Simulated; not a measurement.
Pressure against volume: TiNi

```cif
data_structure
_symmetry_space_group_name_H-M 'P 1'
_symmetry_Int_Tables_number 1
_cell_length_a 3.0150
_cell_length_b 3.0150
_cell_length_c 3.0150
_cell_angle_alpha 90.000
_cell_angle_beta 90.000
_cell_angle_gamma 90.000
_cell_volume 27.41
loop_
_atom_site_label
_atom_site_type_symbol
_atom_site_fract_x
_atom_site_fract_y
_atom_site_fract_z
_atom_site_occupancy
Ti1 Ti 0.50000 0.50000 0.50000 1
Ni1 Ni 0.00000 0.00000 0.00000 1
```

The runs use the primitive cell with vectors (3.015, 0.000, 0.000), (0.000, 3.015, 0.000), (0.000, 0.000, 3.015) Å, to which the k mesh refers.

The cell is COD entry 1100132, as deposited and not checked against the literature; nothing was relaxed.

Levels of theory: DFT, PBE, all-electron LAPW, scalar-relativistic; DFT, PBE, PAW with the program's default frozen-core files, scalar-relativistic.

For LAPW: a Γ-centred 12×12×12 k mesh, Fermi–Dirac smearing of 0.05 eV, basis error target 1 meV/atom, spin-polarised from start moments Ni2 1.5 μB (the moments died away, and the run ended non-magnetic). PAW takes a cutoff of 420 eV at this cell. The runs share mesh, smearing and spin set-up. Plane-wave (PAW) pressures include the program's estimate of the Pulay term.

The cell above is scaled evenly, with fractional coordinates and shape held.

```json
{"V/V(cell)": "0.9600", "V (Å³/atom)": "13.155", "P, LAPW (GPa)": "6.24", "P, PAW (GPa)": "6.30"}
{"V/V(cell)": "0.9800", "V (Å³/atom)": "13.429", "P, LAPW (GPa)": "2.58", "P, PAW (GPa)": "2.64"}
{"V/V(cell)": "1.0000", "V (Å³/atom)": "13.704", "P, LAPW (GPa)": "-0.71", "P, PAW (GPa)": "-0.65"}
{"V/V(cell)": "1.0200", "V (Å³/atom)": "13.978", "P, LAPW (GPa)": "-3.67", "P, PAW (GPa)": "-3.62"}
{"V/V(cell)": "1.0400", "V (Å³/atom)": "14.252", "P, LAPW (GPa)": "-6.33", "P, PAW (GPa)": "-6.29"}
```

Q: What do Birch–Murnaghan fits to the pressures give?

A: LAPW: V0 = 13.64 Å³/atom, B0 = 159 GPa, B0′ = 4.2; PAW: V0 = 13.65 Å³/atom, B0 = 159 GPa, B0′ = 4.2.

PAW's V0 lies 0.04 % from the all-electron value and its B0 0.0 %. Symmetry fixes shape and coordinates here, so this is the relaxed modulus.

Time and hardware: 10 timed runs behind this (inputs of 2 atoms) needed 6.2 to 43 s of wall time each (median 28 s), on one thread (processor not recorded). The program was a development build.
